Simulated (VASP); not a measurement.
NaMgF3:

```xyz
5
Lattice="3.9508 0.0000 0.0000 0.0000 3.9508 0.0000 0.0000 0.0000 3.9508" Properties=species:S:1:pos:R:3 pbc="T T T"
Mg    1.9754    1.9754    1.9754
Na    0.0000    0.0000    0.0000
F     0.0000    1.9754    1.9754
F     1.9754    0.0000    1.9754
F     1.9754    1.9754    0.0000
```

The cell comes from a database or a generator and needn't be the stable form of this composition.

```yaml
Program: VASP 6.6.1
Task: relaxation of cell and atoms
Functional: r2SCAN
Potentials_or_basis: VASP PAW PBE potentials, release 64 (Mg, Na_pv, F)
Cutoff: 600 eV
k_mesh: 6 × 6 × 6
Occupations: gaussian, width 0.02 eV
Spin: no spin polarisation
```

At the start: pressure -4.5 GPa; volume 12.33 Å³/atom.

Question: Where does the relaxation end?

Answer: Over 3 steps the energy falls by 10.7 meV/atom and the volume is 11.60 Å³/atom (-6.0 %); space group Pm-3m (No. 221, to 0.05 Å).

The path:
```
step  energy change (eV)  largest force (eV/Å)  pressure (GPa)  volume (Å³)
   1              0.0000                0.0000           -4.45        61.67
   2             -0.0516                0.0000           -0.91        58.66
   3             -0.0535                0.0000           -0.04        58.00
```

Final structure:
```
CELL_PARAMETERS angstrom
3.87087 0.00000 0.00000
0.00000 3.87087 0.00000
0.00000 0.00000 3.87087
ATOMIC_POSITIONS crystal
Mg 0.50000 0.50000 0.50000
Na 0.00000 0.00000 0.00000
F 0.00000 0.50000 0.50000
F 0.50000 0.00000 0.50000
F 0.50000 0.50000 0.00000
```

Caveat: the PAW data sets were made with another functional, which shifts forces and pressure a little.

The r2SCAN cell relaxation behind this (5 atoms in its input) took 74 s (wall time) on 2 MPI ranks of Intel Xeon Platinum 8488C (Sapphire Rapids). Command: `mpirun -np 2 vasp_std > vasp.out`. The host was shared, so the time is rough.
